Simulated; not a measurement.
# InNi2SbO6 (R3)

Computed with an electronic-structure code, DFT r2SCAN, scalar-relativistic, plane waves, PAW.

Settings: cutoff 500 eV, Γ-centred mesh 6×6×6 on the computed 10-atom cell, Gaussian smearing of 0.02 eV; collinear spin from starting moments 0 -1.77 1.78 0 0 0 0 0 0 0 μB.

The structure is relaxed at this level of theory with its symmetry kept. Whether it is the stable form of this composition wasn't checked.

```cif
data_structure
_symmetry_space_group_name_H-M 'P 1'
_symmetry_Int_Tables_number 1
_cell_length_a 5.5661
_cell_length_b 5.5661
_cell_length_c 5.5661
_cell_angle_alpha 55.897
_cell_angle_beta 55.897
_cell_angle_gamma 55.897
_cell_volume 110.34
loop_
_atom_site_label
_atom_site_type_symbol
_atom_site_fract_x
_atom_site_fract_y
_atom_site_fract_z
_atom_site_occupancy
In1 In 0.20510 0.20510 0.20510 1
Ni1 Ni 0.99930 0.99930 0.99930 1
Ni2 Ni 0.49389 0.49389 0.49389 1
Sb1 Sb 0.69598 0.69598 0.69598 1
O1 O 0.78491 0.08496 0.41273 1
O2 O 0.08496 0.41273 0.78491 1
O3 O 0.41273 0.78491 0.08496 1
O4 O 0.30059 0.88270 0.61622 1
O5 O 0.88270 0.61622 0.30059 1
O6 O 0.61622 0.30059 0.88270 1
```

```
Space group                                                                                                                                                                                                                         : R3 (No. 146)
Volume per atom                                                                                                                                                                                                                     : 11.03 Å³
Formation energy from the elements' standard states (uncorrected)                                                                                                                                                                   : -1.496 eV/atom
Generalised Kohn–Sham band gap                                                                                                                                                                                                      : 1.37 eV, indirect from (-0.010, 0.125, -0.490) to Γ
Löwdin character of the top 1 eV of the valence band                                                                                                                                                                                : Ni 3d 69 %, O 2p 28 %
Löwdin character of the lowest 1 eV of the conduction band                                                                                                                                                                          : O 2p 25 %, O 2s 19 %, Sb 5s 17 %, In 5s 17 %, Ni 4s 10 %
Electron masses at the edge by Cartesian direction of the computed cell, whose vectors are (2.609, 1.506, 4.681), (-2.609, 1.506, 4.681), (0.000, -3.012, 4.681) Å (m_e; degenerate bands sorted by energy; no spin-orbit coupling) : x: 0.31, 0.31; y: 0.31, 0.31; z: 0.29, 0.29
Hole masses at the edge by Cartesian direction of the computed cell, whose vectors are (2.609, 1.506, 4.681), (-2.609, 1.506, 4.681), (0.000, -3.012, 4.681) Å (m_e; degenerate bands sorted by energy; no spin-orbit coupling)     : x: 5.4; y: 7.9; z: 3.8
Bader charges (e)                                                                                                                                                                                                                   : In (1 in the cell) 2.00, Ni (1 in the cell) 1.29, Ni (1 in the cell) 1.28, Sb (1 in the cell) 3.01, O (3 in the cell) -1.26, O (3 in the cell) -1.26
Total moment                                                                                                                                                                                                                        : 0.00 μB per cell
Site moments (μB; atoms counted from 1 over the whole cell)                                                                                                                                                                         : Ni (atom 2) -1.61, Ni (atom 3) 1.62
```

The state reached may not be the lowest one. Spin-orbit coupling is left out, which matters for the bands of heavy elements.

Only this magnetic start was tried.

Cost: 3 runs of about 17 core-minutes in all, on AMD EPYC 7B13 (Zen 3) (shared hosts).